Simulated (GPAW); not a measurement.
The system is SiC (Moissanite).

```
CELL_PARAMETERS angstrom
3.07600 0.00000 0.00000
-1.53800 2.66389 0.00000
0.00000 0.00000 5.04800
ATOMIC_POSITIONS crystal
Si 0.66667 0.33333 0.50000
Si 0.33333 0.66667 0.00000
C 0.66667 0.33333 0.88500
C 0.33333 0.66667 0.38500
```

```yaml
Program: GPAW 26.7.0
Task: relaxation of cell and atoms
Functional: M06-L
Potentials_or_basis: GPAW PAW data sets (gpaw-data 1.2.1)
Cutoff: 800 eV
Basis: pw
k_mesh: 7 × 7 × 4
Occupations: fermi-dirac, width 0.05 eV
Spin: no spin polarisation
```

At the start: pressure -3.1 GPa; volume 10.34 Å³/atom.

Problem. Where does the relaxation end?

Solution. Over 9 steps the energy falls by 11.4 meV/atom and the volume is 10.19 Å³/atom (-1.5 %); space group P6_3mc (No. 186, to 0.05 Å).

Step by step:
| step | energy change (eV) | largest force (eV/Å) | pressure (GPa) | volume (Å³) |
| --- | --- | --- | --- | --- |
| 1 | 0.0000 | 0.7989 | -3.05 | 41.36 |
| 2 | -0.0303 | 0.4388 | -2.77 | 41.28 |
| 3 | -0.0430 | 0.0828 | -1.86 | 41.10 |
| 4 | -0.0439 | 0.0255 | -1.64 | 41.05 |
| 5 | -0.0454 | 0.0372 | -0.68 | 40.88 |
| 6 | -0.0456 | 0.0252 | -0.09 | 40.78 |
| 7 | -0.0456 | 0.0056 | 0.05 | 40.75 |
| 8 | -0.0456 | 0.0008 | 0.04 | 40.75 |
| 9 | -0.0456 | 0.0026 | 0.03 | 40.76 |

Final structure:
```yaml
crystal:
  lattice:
    - [3.06005, 0.00000, 0.00000]
    - [-1.53003, 2.65008, 0.00000]
    - [0.00000, 0.00000, 5.02566]
  atoms:
    - { symbol: Si, position: [0.66667, 0.33333, 0.50482] }
    - { symbol: Si, position: [0.33333, 0.66667, 0.00482] }
    - { symbol: C, position: [0.66667, 0.33333, 0.88012] }
    - { symbol: C, position: [0.33333, 0.66667, 0.38012] }
```

Caveat: the real-space grid changes only in steps as the cell moves; the PAW data sets were made with another functional, which shifts forces and pressure a little.

Timing: the M06-L cell relaxation behind this (4 atoms in its input) took 28 min on one thread of Arm Neoverse V2. The host was shared with other jobs.
